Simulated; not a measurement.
Sr2CuO3:

```xyz
6
Lattice="-1.7425 1.9560 6.3440 1.7425 -1.9560 6.3440 1.7425 1.9560 -6.3440" Properties=species:S:1:pos:R:3 pbc="T T T"
Sr    0.0000    1.9560    4.4713
Sr    1.7425    0.0000    1.8727
Cu    0.0000    1.9560    0.0000
O     0.0000    0.0000    0.0000
O     0.0000    1.9560    1.9540
O     1.7425    0.0000    4.3900
```

| Property | Result |
| --- | --- |
| Program | unnamed code |
| Task | relaxation of cell and atoms |
| Functional | PBEsol |
| Dispersion | D3(BJ) |
| Potentials or basis | built-in PAW |
| Cutoff | 420 eV (not typed: the program's choice for these potentials) |
| k mesh | 10 × 10 × 10 |
| Occupations | fermi-dirac, width 0.05 eV |
| Spin | no spin polarisation |

At the start: volume 14.41 Å³/atom.

Where does the relaxation end?

It ends after 8 steps and the volume is 13.78 Å³/atom (-4.4 %); space group Immm (No. 71, to 0.05 Å).

Step by step:
```
step  energy change (eV)  largest force (eV/Å)  volume (Å³)
   1              0.0000                0.1555        86.49
   2             -0.0718                0.0589        83.42
   3             -0.0774                0.0301        82.71
   4             -0.0776                0.0072        82.75
   5             -0.0775                0.0040        82.79
   6             -0.0686                0.0040        82.79
   7             -0.0691                0.0014        82.66
   8             -0.0687                0.0014        82.66
```

Final structure:
```
Sr Cu O
1.0
    -1.71896    1.93965    6.19759
     1.71896   -1.93965    6.19759
     1.71896    1.93965   -6.19759
Sr Cu O
2 1 3
Direct
  0.85283 0.35283 0.50000
  0.14717 0.64717 0.50000
  0.50000 0.00000 0.50000
  0.00000 0.00000 0.00000
  0.65497 0.15497 0.50000
  0.34503 0.84503 0.50000
```

Caveat: the plane-wave basis is chosen anew once the cell has moved, so the energies of steps on either side of that aren't comparable; the pressure holds a Pulay correction of +0.5 GPa for the finite cutoff; the run has no spin polarisation; the PAW data sets come from PBE, with cores solved anew for the run's functional, which leaves a small shift of forces and pressure.

Cost: the PBEsol+D3(BJ) cell relaxation behind this (6 atoms in its input) took 92 s of wall time on 2 threads of AMD EPYC 7R43 (Zen 3), with a peak memory of 0.7 GiB. Launch command: `dft run input.yaml --threads 2 --pin off --max-ram 5632MiB --backend cpu --events-out ev --progress --plain --runs-dir out`. The host was shared with other jobs. The program was a development build.
